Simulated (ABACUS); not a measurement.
# TaAl3 (I4/mmm) in ABACUS: equation of state

How stiff is TaAl3 in PBE, and what volume does it want? The cell is scaled to several volumes.

Program: ABACUS 3.10.1. These are calculated values, not measurements. Logs are shortened: lines on timing, memory, paths and dates and some standing lists are left out, and cuts for length are marked.

### 1 Starting point

The structure is tetragonal, space group I4/mmm (No. 139). Conventional cell: a = 3.841 Å, b = 3.841 Å, c = 8.540 Å, α = 90.00°, β = 90.00°, γ = 90.00°. Ta (site symmetry 4/mmm) is surrounded by 12 Al at 2.72 to 2.87 Å. Al (site symmetry -4m2) is surrounded by 8 Al at 2.72 to 2.87 Å and 4 Ta at 2.87 Å. Al (site symmetry 4/mmm) is surrounded by 4 Ta at 2.72 Å and 8 Al at 2.87 Å.

### 2 Equation of state, PBE, 14.81 Å³/atom (volume scaled by 0.94)

INPUT reads:

```
INPUT_PARAMETERS
suffix              TaAl3
calculation         scf
basis_type          pw
pseudo_dir          ./
symmetry            1
dft_functional      pbe
ecutwfc             58
pseudo_rcut         10
nspin               1
nbands              15
ks_solver           dav
smearing_method     fd
smearing_sigma      0.00367493
scf_thr             1e-08
scf_nmax            100
mixing_type         broyden
mixing_beta         0.7
cal_force           1
cal_stress          1
kpar                4
```

STRU reads:

```
ATOMIC_SPECIES
Ta 180.9479 Ta.upf
Al 26.9815 Al.upf

LATTICE_CONSTANT
1.8897261246

LATTICE_VECTORS
-1.8813930804 1.8813930804 4.1829306428
1.8813930804 -1.8813930804 4.1829306428
1.8813930804 1.8813930804 -4.1829306428

ATOMIC_POSITIONS
Direct

Ta
0.0
1
0.5000000000 0.5000000000 0.0000000000 1 1 1

Al
0.0
3
0.2500000000 0.7500000000 0.5000000000 1 1 1
0.7500000000 0.2500000000 0.5000000000 1 1 1
0.0000000000 0.0000000000 0.0000000000 1 1 1
```

KPT reads:

```
K_POINTS
0
Gamma
10 10 10 0 0 0
```

Potentials or basis: PseudoDojo NC SR 0.4.1 PBE standard, plane waves.

The run is started by

```console
OMP_NUM_THREADS=1 mpirun -np 4 abacus > log
```

running log:

```text
ABACUS v3.10.1

               Atomic-orbital Based Ab-initio Computation at UStc

 ------------------------------------------------------------------------------------

 READING GENERAL INFORMATION
                           global_out_dir = OUT.TaAl3/
                           global_in_card = INPUT
                               pseudo_dir = ./
                              orbital_dir =
                                    DSIZE = 4
                                    GSIZE = 1

 READING UNITCELL INFORMATION
                                    ntype = 2
                  lattice constant (Bohr) = 1.88973
              lattice constant (Angstrom) = 1

 READING ATOM TYPE 1
                               atom label = Ta
                      L=0, number of zeta = 1
                      L=1, number of zeta = 1
                      L=2, number of zeta = 1
             number of atom for this type = 1

 READING ATOM TYPE 2
                               atom label = Al
                      L=0, number of zeta = 1
                      L=1, number of zeta = 1
                      L=2, number of zeta = 1
             number of atom for this type = 3

                        TOTAL ATOM NUMBER = 4
DIRECT COORDINATES
    atom                   x                   y                   z     mag                  vx                  vy                  vz
taud_Ta1            0.5000000000        0.5000000000        0.0000000000  0.0000        0.0000000000        0.0000000000        0.0000000000
taud_Al1            0.2500000000        0.7500000000        0.5000000000  0.0000        0.0000000000        0.0000000000        0.0000000000
taud_Al2            0.7500000000        0.2500000000        0.5000000000  0.0000        0.0000000000        0.0000000000        0.0000000000
taud_Al3            0.0000000000        0.0000000000        0.0000000000  0.0000        0.0000000000        0.0000000000        0.0000000000

                          Volume (Bohr^3) = 399.665
                             Volume (A^3) = 59.2242

 Lattice vectors: (Cartesian coordinate: in unit of a_0)
             -1.88139            +1.88139            +4.18293
             +1.88139            -1.88139            +4.18293
             +1.88139            +1.88139            -4.18293
 Reciprocal vectors: (Cartesian coordinate: in unit of 2 pi/a_0)
                   +0           +0.265761           +0.119533
            +0.265761                  +0           +0.119533
            +0.265761           +0.265761                  +0
 The esolver type has been set to : ksdft_pw

                PAO radial cut off (Bohr) = 10

 Read in pseudopotential file is Ta.upf
                     pseudopotential type = NC
          exchange-correlation functional = PBE
                 nonlocal core correction = 1
                        valence electrons = 13
                                     lmax = 3
                           number of zeta = 4
                     number of projectors = 8
                           L of projector = 0
                           L of projector = 0
                           L of projector = 1
                           L of projector = 1
                           L of projector = 2
                           L of projector = 2
                           L of projector = 3
                           L of projector = 3
                PAO radial cut off (Bohr) = 10

 Read in pseudopotential file is Al.upf
                     pseudopotential type = NC
          exchange-correlation functional = PBE
                 nonlocal core correction = 1
                        valence electrons = 3
                                     lmax = 2
                           number of zeta = 2
                     number of projectors = 6
                           L of projector = 0
                           L of projector = 0
                           L of projector = 1
                           L of projector = 1
                           L of projector = 2
                           L of projector = 2
     initial pseudo atomic orbital number = 22

 SETUP THE ELECTRONS NUMBER
            electron number of element Ta = 13
      total electron number of element Ta = 13
            electron number of element Al = 3
      total electron number of element Al = 9
            AUTOSET number of electrons:  = 22
                           occupied bands = 11
                                   NBANDS = 15
                                   NLOCAL = 36

%%%%%%%%%%%%%%%%%%%%%%%%%%%%%%%%%%%%%%%%%%%%%%%%%%%%%%%%%%%%%%%%%%%%%%%%%%%%%%%%%%%%%%%%%%%%%%%%%%%%%%%%%%
 Warning: the number of valence electrons in pseudopotential > 5 for Ta: [Xe] 4f14 5d3 6s2
 Pseudopotentials with additional electrons can yield (more) accurate outcomes, but may be less efficient.
 If you're confident that your chosen pseudopotential is appropriate, you can safely ignore this warning.
%%%%%%%%%%%%%%%%%%%%%%%%%%%%%%%%%%%%%%%%%%%%%%%%%%%%%%%%%%%%%%%%%%%%%%%%%%%%%%%%%%%%%%%%%%%%%%%%%%%%%%%%%%

 SETUP THE PLANE WAVE BASIS
 energy cutoff for charge/potential (unit:Ry) = 232
[... 103 lines left out ...]
      29  0.50000000  0.40000000  0.10000000  0.0160      45
      30 -0.40000000  0.40000000  0.00000000  0.0040      46
[... 72 further k points ...]

                               nkstot now = 102
[... K-POINTS DIRECT COORDINATES: 102 rows ...]

           k-point number in this process = 26
       minimum distributed K point number = 25
[... stars of the k points ...]

[... K-POINTS CARTESIAN COORDINATES: 26 rows ...]

[... K-POINTS DIRECT COORDINATES: 26 rows ...]

 SETUP PLANE WAVES FOR WAVE FUNCTIONS
     energy cutoff for wavefunc (unit:Ry) = 58
              fft grid for wave functions = [ 45, 45, 45 ]
                    number of plane waves = 4341
                         number of sticks = 469

 PARALLEL PW FOR WAVE FUNCTIONS
     PROC   COLUMNS(POT)             PW
        1            469           4341
 --------------- sum -------------------
        1            469           4341

 SETUP NONLOCAL PSEUDOPOTENTIALS IN PLANE WAVE BASIS
 Ta non-local projectors:
 projector 1 L=0
 projector 2 L=0
 projector 3 L=1
 projector 4 L=1
 projector 5 L=2
 projector 6 L=2
 projector 7 L=3
 projector 8 L=3
 Al non-local projectors:
 projector 1 L=0
 projector 2 L=0
 projector 3 L=1
 projector 4 L=1
 projector 5 L=2
 projector 6 L=2
      TOTAL NUMBER OF NONLOCAL PROJECTORS = 86

 Init Non-Local PseudoPotential table :
 Init Non-Local-Pseudopotential done.

                                     npwx = 2998

 Make real space PAO into reciprocal space.
       max mesh points in Pseudopotential = 1001
     dq(describe PAO in reciprocal space) = 0.01
                                    max q = 918

 number of pseudo atomic orbitals for Ta is 4
WARNING: norm of atomic wavefunction # 3 of atomic type Ta is 0.999937, renormalized
WARNING: norm of atomic wavefunction # 4 of atomic type Ta is 0.999865, renormalized

 number of pseudo atomic orbitals for Al is 2
WARNING: norm of atomic wavefunction # 1 of atomic type Al is 0.99999, renormalized
WARNING: norm of atomic wavefunction # 2 of atomic type Al is 0.998797, renormalized

 -------------------------------------------
 SELF-CONSISTENT
 -------------------------------------------
                                 init_chg = atomic

 PW ALGORITHM --------------- ION=   1  ELEC=   1--------------------------------
 Notice: Threshold on eigenvalues was too large.
 hsover_error=0.22 > DRHO=0.0451244
 Origin diag ethr = 0.01
 New diag ethr = 0.000205111

 Density error is 0.0448998015988
                          Error Threshold = 0.000205111003319
----------------------------------------------------------
     Energy           Rydberg                 eV
----------------------------------------------------------
 E_KohnSham     -144.1927690447      -1961.8432694061
 E_Harris       -144.1934563778      -1961.8526210519
 E_Fermi        0.9246573002         12.5806079802
----------------------------------------------------------
[... 63 lines left out ...]
 Density error is 6.29203118222e-09
                          Error Threshold = 3.36423614844e-10
----------------------------------------------------------
     Energy           Rydberg                 eV
----------------------------------------------------------
 E_KohnSham     -144.1945708524      -1961.8677842570
 E_KS(sigma->0) -144.1943784121      -1961.8651659727
 E_Harris       -144.1952130059      -1961.8765212036
 E_band         -8.8650684996        -120.6154447545
 E_one_elec     -37.3106336193       -507.6372132122
 E_Hartree      27.9071871458        379.6967603349
 E_xc           -36.4752889407       -496.2717657905
 E_Ewald        -98.3154505576       -1337.6503290207
 E_entropy(-TS) -0.0003848806        -0.0052365686
 E_descf        0.0000000000         0.0000000000
 E_exx          0.0000000000         0.0000000000
 E_Fermi        0.9253427626         12.5899341744
----------------------------------------------------------

 charge density convergence is achieved
 final etot is -1961.8677843 eV
 EFERMI = 12.589934174 eV

 STATE ENERGY(eV) AND OCCUPATIONS    NSPIN == 1
 1/26 kpoint (Cartesian) = 0.0000 0.0000 0.0000 (2971 pws)
       1       -54.9173     0.00200000
       2       -21.5374     0.00200000
       3       -21.5374     0.00200000
       4       -21.3671     0.00200000
       5        1.27064     0.00200000
       6        8.42925     0.00200000
       7        9.45882     0.00200000
       8        9.52151     0.00200000
       9        10.2176     0.00200000
      10        10.2176     0.00200000
      11        12.7561    6.95674e-05
      12        13.9926    1.31151e-15
      13        13.9926    1.31151e-15
      14        14.5718    1.22141e-20
      15        14.6357    3.40146e-21
[... 71 lines left out ...]
       2       -21.6020     0.00800000
       3       -21.5332     0.00800000
       4       -21.3644     0.00800000
       5        4.42621     0.00800000
       6        4.63238     0.00800000
       7        7.53315     0.00800000
       8        9.28515     0.00800000
       9        10.2074     0.00800000
      10        11.1550     0.00800000
      11        12.2418     0.00799243
      12        14.2557    2.72143e-17
      13        14.3890    1.88994e-18
      14        15.2281    9.74255e-26
      15        15.8556    3.44883e-31

[... levels at 20 further k points ...]

------------------------------------------------------------------------------------------
 TOTAL-FORCE (eV/Angstrom)
------------------------------------------------------------------------------------------
                       Ta1         0.0000000000         0.0000000000         0.0000000000
                       Al1         0.0000000000         0.0000000000         0.0000000000
                       Al2         0.0000000000         0.0000000000         0.0000000000
                       Al3         0.0000000000         0.0000000000         0.0000000000
------------------------------------------------------------------------------------------

----------------------------------------------------------------
 TOTAL-STRESS (KBAR)
----------------------------------------------------------------
       113.7498899752        -0.0000000000         0.0000000000
        -0.0000000000       113.7498899752        -0.0000000000
         0.0000000000         0.0000000000       106.2219137750
----------------------------------------------------------------
 TOTAL-PRESSURE: 111.240565 KBAR

 --------------------------------------------
 !FINAL_ETOT_IS -1961.8677842569900349 eV
 --------------------------------------------
```

Wall time 36 s (4 MPI ranks of Intel Xeon Platinum 8375C at 2.90GHz (Ice Lake), shared host); peak memory 0.44 GiB.

Results:

```yaml
Free_energy: -1961.8678 eV
Pressure: 11.1 GPa
Band_gap_on_the_k_mesh: none (metal or under the smearing width)
```

Caveat: there are fewer bands than atomic start orbitals, so a level may be missed at k points of high symmetry.

(Part 1 of 2 ends here.)
